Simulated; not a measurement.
Relaxing YSb

Level of theory: DFT PBE, scalar-relativistic, plane waves, PAW. (420 eV cutoff, 10×10×8 k-mesh, Gaussian smearing of 0.10 eV, no spin polarisation)

What was changed: uniaxial strain along a, with b, c and atoms relaxed: -2.0 %.

Command:

```bash
dft run input.yaml --threads 1 --pin off --max-ram 1331MiB --backend cpu --events-out ev --progress --plain --runs-dir out
```

Input:

```yaml
crystal:
  lattice:
    - [3.0401096528, 3.0401096528, 0.0]
    - [-3.1176634704, 3.1176634704, 0.0]
    - [0.0, 0.0, 6.2353269409]
  atoms:
    - { symbol: "Y", position: [0.5, 0.5, 0.0] }
    - { symbol: "Y", position: [0.0, 0.0, 0.5] }
    - { symbol: Sb, position: [0.0, 0.0, 0.0] }
    - { symbol: Sb, position: [0.5, 0.5, 0.5] }
basis:
  ecutwfc: 420
kpoints:
  mp_grid: { grid: [10, 10, 8] }
hamiltonian:
  xc: pbe
scf:
  occupations: { method: gaussian, width: 0.1 }
output:
  forces: true
  stress: true
  eigenvalues: true
relax:
  adjacent_minimum: "off"
  f_tol: 0.008
  max_steps: 40
  cell: { stress_tol: 0.015, fix: [a, angles] }
```

F is the free energy. Steps run on the plane waves of an earlier cell, but the last one, and at times one on the way, on a freshly chosen basis, so a repeated geometry can differ a little in energy. The held parts of the cell keep their stress, so P needn't end at zero.

Steps:

```tsv
step	F − F(1) (eV)	largest force component (eV/Å)	V (Å³/atom)	P (GPa)
1	0.0000	0.000	29.549	0.65
2	-0.0018	0.000	29.674	0.36
3	-0.0021	0.000	29.614	0.49
4	-0.0021	0.000	29.614	0.49
```

Relaxed structure:

```cif
data_structure
_symmetry_space_group_name_H-M 'P 1'
_symmetry_Int_Tables_number 1
_cell_length_a 4.2994
_cell_length_b 4.4368
_cell_length_c 6.2098
_cell_angle_alpha 90.000
_cell_angle_beta 90.000
_cell_angle_gamma 90.000
_cell_volume 118.46
loop_
_atom_site_label
_atom_site_type_symbol
_atom_site_fract_x
_atom_site_fract_y
_atom_site_fract_z
_atom_site_occupancy
Y1 Y 0.50000 0.50000 0.00000 1
Y2 Y 0.00000 0.00000 0.50000 1
Sb1 Sb 0.00000 0.00000 0.00000 1
Sb2 Sb 0.50000 0.50000 0.50000 1
```

It takes space group Immm (No. 71, orthorhombic). Conventional cell: a = 4.299 Å, b = 4.437 Å, c = 6.210 Å, α = 90.00°, β = 90.00°, γ = 90.00°. Around Y (site symmetry mmm) lie 6 Sb at 3.09 to 3.10 Å. Sb (site symmetry mmm) is surrounded by 6 Y at 3.09 to 3.10 Å.

The run converged. The run took roughly 70 core-seconds.